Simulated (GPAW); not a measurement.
# TiAs (P6_3/mmc) in GPAW: single point with PBE

Aim: the single point of TiAs with PBE.

Everything below comes from runs of GPAW 26.7.0. Logs are shortened: lines on timing, memory, paths and dates and some standing lists are left out, and cuts for length are marked. The log counts tension as positive stress, the text compression.

**1. The structure**

It takes space group P6_3/mmc (No. 194, hexagonal). The conventional cell has a = 3.680 Å, b = 3.680 Å, c = 6.024 Å, α = 90.00°, β = 90.00°, γ = 120.00°. As (site symmetry -6m2) has 6 Ti at 2.60 Å as nearest neighbours. Around Ti (site symmetry -3m) lie 6 As at 2.60 Å.

The cell is a database's computed one.

**2. Single point, PBE**

Contents of TiAs.cif:

```cif
data_TiAs
_cell_length_a 3.68018750
_cell_length_b 3.68018750
_cell_length_c 6.02366704
_cell_angle_alpha 90.00000000
_cell_angle_beta 90.00000000
_cell_angle_gamma 120.00000000
_space_group_name_H-M_alt 'P1'
_space_group_name_Hall 'P 1'
_space_group_IT_number 1
loop_
_space_group_symop_operation_xyz
'x,y,z'
loop_
_atom_site_label
_atom_site_type_symbol
_atom_site_symmetry_multiplicity
_atom_site_Wyckoff_symbol
_atom_site_fract_x
_atom_site_fract_y
_atom_site_fract_z
_atom_site_occupancy
As1 As 1 a 0.3333333333 0.6666666667 0.2500000000 1
As2 As 1 a 0.6666666667 0.3333333333 0.7500000000 1
Ti1 Ti 1 a 0.0000000000 0.0000000000 0.0000000000 1
Ti2 Ti 1 a 0.0000000000 0.0000000000 0.5000000000 1
```

Potentials or basis: GPAW PAW data sets (gpaw-data 1.2.1), pw.

The run is started by

```sh
$ OMP_NUM_THREADS=1 gpaw run TiAs.cif -p 'mode=PW(600),xc=PBE,kpts={size:(8,8,5),gamma:True},occupations={name:fermi-dirac,width:0.05},nbands=33,convergence={density:1e-05,energy:1e-05},maxiter=150,txt=gpaw.txt' --properties efs -w gs.gpw
```

What it wrote:

```text
__  _  _
 | _ |_)|_||  |
 |__||  | ||/\| - 26.7.0

Input parameters:
  mode=PW(ecut=600.0),
  convergence={'density': 1e-05, 'energy': 1e-05},
  kpts=MonkhorstPack(size=[8, 8, 5], gamma=True),
  maxiter=150,
  nbands=33,
  occupations=Occupations(name='fermi-dirac', width=0.05),
  xc=XC(name='PBE')

Diagonalizing LCAO Hamiltonian
Converting LCAO to pw mode

            As

       Tis

       Ti

Atoms  # Å, Bohr magnetons
|   | symbol |         x |        y |        z |    initial magnetic moments |
|---|--------|-----------|----------|----------|-----------------------------|
| 0 |     As | -0.000000 | 2.124757 | 1.505917 | ( 0.0000,  0.0000,  0.0000) |
| 1 |     As |  1.840094 | 1.062379 | 4.517750 | ( 0.0000,  0.0000,  0.0000) |
| 2 |     Ti |  0.000000 | 0.000000 | 0.000000 | ( 0.0000,  0.0000,  0.0000) |
| 3 |     Ti |  0.000000 | 0.000000 | 3.011834 | ( 0.0000,  0.0000,  0.0000) |

Unit cell  # Å
| periodic |         x |        y |        z |  lengths |     angles |
|----------|-----------|----------|----------|----------|------------|
|      yes |  3.680188 | 0.000000 | 0.000000 | 3.680188 |  90.000000 |
|      yes | -1.840094 | 3.187136 | 0.000000 | 3.680187 |  90.000000 |
|      yes |  0.000000 | 0.000000 | 6.023667 | 6.023667 | 120.000000 |

Number of symmetries: 12
Symmetry operations  # r_c * U_cc + t_c -> r_c
|    | kind |            matrix            |
|----|------|------------------------------|
|  0 |  σ   |  1, 1, 0,  0,-1, 0,  0, 0, 1 |
|  1 |  S6  |  1, 1, 0, -1, 0, 0,  0, 0,-1 |
|  2 |  E   |  1, 0, 0,  0, 1, 0,  0, 0, 1 |
|  3 |  C2  |  1, 0, 0, -1,-1, 0,  0, 0,-1 |
|  4 |  C2  |  0, 1, 0,  1, 0, 0,  0, 0,-1 |
|  5 |  C3  |  0, 1, 0, -1,-1, 0,  0, 0, 1 |
|  6 |  S6  |  0,-1, 0,  1, 1, 0,  0, 0,-1 |
|  7 |  σ   |  0,-1, 0, -1, 0, 0,  0, 0, 1 |
|  8 |  σ   | -1, 0, 0,  1, 1, 0,  0, 0, 1 |
|  9 |  i   | -1, 0, 0,  0,-1, 0,  0, 0,-1 |
| 10 |  C3  | -1,-1, 0,  1, 0, 0,  0, 0, 1 |
| 11 |  C2  | -1,-1, 0,  0, 1, 0,  0, 0,-1 |

BZ-sampling:
  Number of BZ points: 320
  Number of IBZ points: 40

  Monkhorst-Pack size: [8, 8, 5]
  Monkhorst-Pack shift: [0.0625, 0.0625, 0.0]

K-points  # in reciprocal-cell coordinates
|     |                                coordinates |     weight |
|-----|--------------------------------------------|------------|
|   0 | (  0.00000000,   0.00000000,   0.00000000) | 0.00312500 |
|   1 | (  0.00000000,   0.00000000,   0.20000000) | 0.00625000 |
|   2 | (  0.00000000,   0.00000000,   0.40000000) | 0.00625000 |
|   3 | (  0.12500000,   0.00000000,  -0.40000000) | 0.01875000 |
|   4 | (  0.12500000,   0.00000000,  -0.20000000) | 0.01875000 |
|   5 | (  0.12500000,   0.00000000,   0.00000000) | 0.01875000 |
|   6 | (  0.12500000,   0.00000000,   0.20000000) | 0.01875000 |
|   7 | (  0.12500000,   0.00000000,   0.40000000) | 0.01875000 |
|   8 | (  0.25000000,  -0.12500000,   0.00000000) | 0.01875000 |
|   9 | (  0.25000000,  -0.12500000,   0.20000000) | 0.03750000 |
| ... |                                            |            |
|  39 | (  0.50000000,   0.50000000,   0.40000000) | 0.01875000 |

Plane wave coefficients: 2382
Cutoff: 600.0 eV

Spin-components: 1 (collinear spins)
Bands:           33
Projectors:      22
Spin-degeneracy: 2
Datatype:        complex128

Density:
  Valence electrons: 34.0
  Components: 1
  Grid points: [21 21 35]
  Charge: 0.0  # |e|

Potential:
  Grid points: [21 21 35]

species:
  As:
    name:    Arsenic
    Z:       33.0
    valence: 5
    core:    28
    charge:  0.0  # [|e|]
    compensation charges:
      type: gauss
      rc: 0.33  # [Å]
      lmax: 2
    cutoffs:
      filter: 1.87  # [Å]
      core: 2.96  # [Å]
    projectors
    | kind |    occ | energy [eV] | rcut [Å] |
    |------|--------|-------------|----------|
    |   4s |  2.000 |     -14.487 |    1.058 |
    |   4p |  3.000 |      -5.196 |    1.058 |
    |    s |        |      12.725 |    1.058 |
    |    p |        |      22.016 |    1.058 |
    |    d |        |       0.000 |    1.058 |

    Using partial waves for As as LCAO basis

  Ti:
    name:    Titanium
    Z:       22.0
    valence: 12
    core:    10
    charge:  0.0  # [|e|]
    compensation charges:
      type: gauss
      rc: 0.38  # [Å]
      lmax: 2
    cutoffs:
      filter: 2.23  # [Å]
      core: 1.02  # [Å]
    projectors
    | kind |    occ | energy [eV] | rcut [Å] |
    |------|--------|-------------|----------|
    |   3s |  2.000 |     -62.623 |    1.270 |
    |   4s |  2.000 |      -4.466 |    1.270 |
    |   3p |  6.000 |     -38.862 |    1.058 |
    |   4p |  0.000 |      -1.466 |    1.058 |
    |   3d |  2.000 |      -4.258 |    1.058 |
    |    d |        |      22.953 |    1.058 |

    Using partial waves for Ti as LCAO basis

Reference energy: -169453.975764  # eV

eigensolver:
  PPCG
  Converge bands: occupied
  niter=2

density mixing:
  MSR1-Mixer
  Pratt-step length: 0.05
  Maximum mixing coefficient: 0.75
  Old densities: 10
  SVD Regularization: 0.005
  Good broyden scale: 1.0
  Trust region scale: 1.0
  Backstep threshold: 4.0
  History deletion threshold: 6.0
  Fourier metric: weight=20.0, sigma=0.015

occupation numbers:
  Fermi-Dirac:
    width: 0.0500  # eV

poisson solver:
  ecut: 4800.0  # eV

xc functional:
  name: PBE with 2 nearest neighbor stencil

convergence criteria:
- Maximum integral of absolute [dens]ity change: 1e-05 electrons / valence electron
- Maximum [total energy] change in last 3 cyles: 1e-05 eV / valence electron
- Maximum integral of absolute [eigenst]ate change: 4e-08 eV^2 / valence electron
maximum number of iterations: 150

SCF iterations
|iter     | |      energy | eigst |  dens |
|---------|-|-------------|-------|-------|
|iter:   1| |  -26.697249 | +0.20 |       |
|iter:   2| |  -26.587852 | -2.53 | -1.19 |
|iter:   3| |  -26.296958 | -1.74 | -1.24 |
|iter:   4| |  -26.305719 | -2.89 | -1.68 |
|iter:   5| |  -26.300700 | -3.14 | -1.92 |
|iter:   6| |  -26.313063 | -3.91 | -2.47 |
|iter:   7| |  -26.300895 | -4.27 | -2.06 |
|iter:   8| |  -26.300899 | -5.74 | -3.21 |
|iter:   9| |  -26.300902c| -6.24 | -3.52 |
|iter:  10| |  -26.300902c| -8.17c| -4.46 |
|iter:  11| |  -26.300902c| -8.36c| -4.92 |
|iter:  12| |  -26.300902c| -8.96c| -5.72c|

Converged in 12 steps
Energy contributions relative to reference atoms: (reference = -169453.975764)

Energy contributions:
  Kinetic:          41.142988
  Coulomb:         -39.268440
  Zero:             -0.039273
  External:          0.000000
  Xc:              -28.118401
  Entropy:          -0.035550
  Spinorbit:         0.000000
  ----------------------------
  Free energy:     -26.318677
  Extrapolated:    -26.300902

dipole moment: (-11.691453, -20.250191, -19.136374)  # |e|*Ang

Fermi level: 8.675
Eigenvalues  # (at kpt = [0.000, 0.000, 0.000])
| band index |      eig [eV] | occ [0-2] |
|------------|---------------|-----------|
|          0 |       -48.676 |     2.000 |
|        ... |               |           |
|         10 |         2.685 |     2.000 |
|         11 |         5.788 |     2.000 |
|         12 |         5.788 |     2.000 |
|         13 |         7.309 |     2.000 |
|         14 |         8.459 |     1.974 |
|         15 |         8.459 |     1.974 |
[... 8 lines left out ...]
|         24 |        12.929 |     0.000 |
|         25 |        13.946 |     0.000 |
|        ... |               |           |
|         32 |        21.001 |     0.000 |

No gap
No difference between direct/indirect transitions

Forces  # eV/Ang
|        x |        y |        z |
|----------|----------|----------|
| -0.00000 |  0.00000 |  0.00003 |  # As   0
|  0.00000 |  0.00000 | -0.00003 |  # As   1
| -0.00000 | -0.00000 |  0.00000 |  # Ti   2
| -0.00000 |  0.00000 |  0.00000 |  # Ti   3

Stress tensor  # eV/Ang^3
|         x |         y |         z |
|-----------|-----------|-----------|
| -0.002905 |  0.000000 |  0.000000 |
|  0.000000 | -0.002905 |  0.000000 |
|  0.000000 |  0.000000 | -0.014651 |

# Writing to gs.gpw (mode='')
```

Wall time 75 s (1 thread of Arm Neoverse V1, shared host); peak memory 0.22 GiB.

What came out:

```
Free energy            : -26.3187 eV
Pressure               : 1.1 GPa
Band gap on the k mesh : none (metal or under the smearing width)
```

Stress tensor (GPa, compression positive):
```
0.47 0.00 0.00
0.00 0.47 0.00
0.00 0.00 2.35
```

Levels at points of the mesh, in eV from the Fermi level:
| k point | band 14 | band 15 | band 16 | band 17 | band 18 | band 19 | band 20 | band 21 |
| --- | --- | --- | --- | --- | --- | --- | --- | --- |
| (0.00, 0.00, 0.00) | -1.37 | -0.22 | -0.22 | -0.08 | -0.08 | 0.76 | 0.80 | 0.80 |
| (0.50, 0.50, 0.00) | -3.06 | -2.92 | -1.54 | -1.45 | 0.57 | 1.02 | 1.07 | 1.30 |
